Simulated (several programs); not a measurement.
**AuCl (I4_1/amd) from semi-empirical methods to plane-wave DFT**

An 8-atom cell of AuCl (I4_1/amd) from a materials database, relaxed with r2SCAN+rVV10 in the unnamed code, was computed with several methods. The symmetry is I4_1/amd (No. 141, tetragonal); conventional cell a = 6.724 Å, c = 8.587 Å, 24.26 Å³ an atom. Au is surrounded by 2 Cl at 2.31 Å; Cl is surrounded by 2 Au at 2.31 Å. (Simulation; spin polarisation is off.)

```xyz
8
Lattice="-3.3619 3.3619 4.2936 3.3619 -3.3619 4.2936 3.3619 3.3619 -4.2936" Properties=species:S:1:pos:R:3 pbc="T T T"
Au    1.6809    3.3619    3.2202
Au    0.0000    5.0428    1.0734
Au    0.0000    1.6809    1.0734
Au   -1.6809    3.3619    3.2202
Cl    0.0000    0.0000    5.9306
Cl    0.0000    0.0000    2.6566
Cl    3.3619    0.0000    3.7838
Cl    3.3619    0.0000    0.5098
```

Gaps and times are for a single point on this cell; volume and bulk modulus come from each method's own relaxation or energy curve at fixed shape, which is too stiff where a cell has free coordinates or axes. Times are rough, from shared hosts (Arm Neoverse V1; Arm Neoverse V2). A double dagger marks a value from a curve with shape and coordinates held. A star marks a curve whose lowest point is an end point. PM6 (MOPAC), PM7 (MOPAC), GFN1-xTB (tblite), GFN2-xTB (tblite) treat a cluster of cells at its zone centre, which samples few k points: where these miss a band edge, the gap comes out too large for that reason alone. Gaps from k meshes are read at a limited set of points (mesh, symmetry points, PBE's band edges), so each method's own least gap may be somewhat smaller. xTB and the PM methods were fitted mostly to molecules, and can miss a solid's gap by electronvolts. Minimal bases can be far off for gaps. Times of the plane-wave rungs are withheld (a dash), since they come from other jobs, hosts and meshes; the meshes of hybrids and Hartree-Fock don't converge their gaps to the digits shown. Curves at held shape can't give the bulk modulus of a layered or molecular crystal, so none is listed. GLLB-SC's gap includes the derivative discontinuity. d marks a direct gap, i an indirect one (no mark: not told apart), a dash a value that wasn't computed or didn't pass its checks.

```json
{"method": "PBE-D3(BJ)", "kind": "semilocal", "gap (eV)": "–", "own volume (Å³/atom)": "24.84", "bulk modulus (GPa)": "–", "atoms computed": "8", "processor time": "–"}
{"method": "r2SCAN+rVV10", "kind": "semilocal", "gap (eV)": "–", "own volume (Å³/atom)": "24.26", "bulk modulus (GPa)": "–", "atoms computed": "8", "processor time": "–"}
{"method": "GFN1-xTB (tblite)", "kind": "tight binding", "gap (eV)": "0.65", "own volume (Å³/atom)": "25.42‡", "bulk modulus (GPa)": "–", "atoms computed": "cluster", "processor time": "–"}
{"method": "light PBE (260 eV, its own mesh)", "kind": "light plane-wave", "gap (eV)": "1.42 d", "own volume (Å³/atom)": "–", "bulk modulus (GPa)": "–", "atoms computed": "8", "processor time": "3.3 s"}
{"method": "GFN2-xTB (tblite)", "kind": "tight binding", "gap (eV)": "3.13", "own volume (Å³/atom)": "24.70‡", "bulk modulus (GPa)": "–", "atoms computed": "cluster", "processor time": "–"}
{"method": "PM7 (MOPAC)", "kind": "semi-empirical", "gap (eV)": "4.88", "own volume (Å³/atom)": "–", "bulk modulus (GPa)": "–", "atoms computed": "cluster", "processor time": "–"}
{"method": "PBE/SZV (CP2K)", "kind": "small basis", "gap (eV)": "1.59 d", "own volume (Å³/atom)": "–", "bulk modulus (GPa)": "–", "atoms computed": "8", "processor time": "–"}
{"method": "PBE", "kind": "semilocal", "gap (eV)": "1.38 d", "own volume (Å³/atom)": "–", "bulk modulus (GPa)": "–", "atoms computed": "8", "processor time": "–"}
{"method": "PM6 (MOPAC)", "kind": "semi-empirical", "gap (eV)": "4.10", "own volume (Å³/atom)": "–", "bulk modulus (GPa)": "–", "atoms computed": "cluster", "processor time": "–"}
{"method": "PBE/DZVP (CP2K)", "kind": "small basis", "gap (eV)": "1.47 d", "own volume (Å³/atom)": "26.58*‡", "bulk modulus (GPa)": "–", "atoms computed": "8", "processor time": "–"}
{"method": "r2SCAN", "kind": "semilocal", "gap (eV)": "1.78 d", "own volume (Å³/atom)": "–", "bulk modulus (GPa)": "–", "atoms computed": "8", "processor time": "–"}
{"method": "GLLB-SC (GPAW)", "kind": "model potential", "gap (eV)": "3.00", "own volume (Å³/atom)": "–", "bulk modulus (GPa)": "–", "atoms computed": "8", "processor time": "–"}
{"method": "PBE+SOC", "kind": "semilocal", "gap (eV)": "1.03 d", "own volume (Å³/atom)": "–", "bulk modulus (GPa)": "–", "atoms computed": "8", "processor time": "–"}
{"method": "HSE06", "kind": "hybrid", "gap (eV)": "2.14 d", "own volume (Å³/atom)": "–", "bulk modulus (GPa)": "–", "atoms computed": "8", "processor time": "–"}
{"method": "PBE0", "kind": "hybrid", "gap (eV)": "2.76 d", "own volume (Å³/atom)": "–", "bulk modulus (GPa)": "–", "atoms computed": "8", "processor time": "–"}
```

Against HSE06 (2.14 eV) the nearest gap at the points sampled is that of r2SCAN (-0.36 eV) and the farthest that of PM7 (MOPAC) (+2.74 eV). HSE06 is only a yardstick of convenience, and nearness to it can be luck.

Only the rows marked +SOC include spin-orbit coupling.
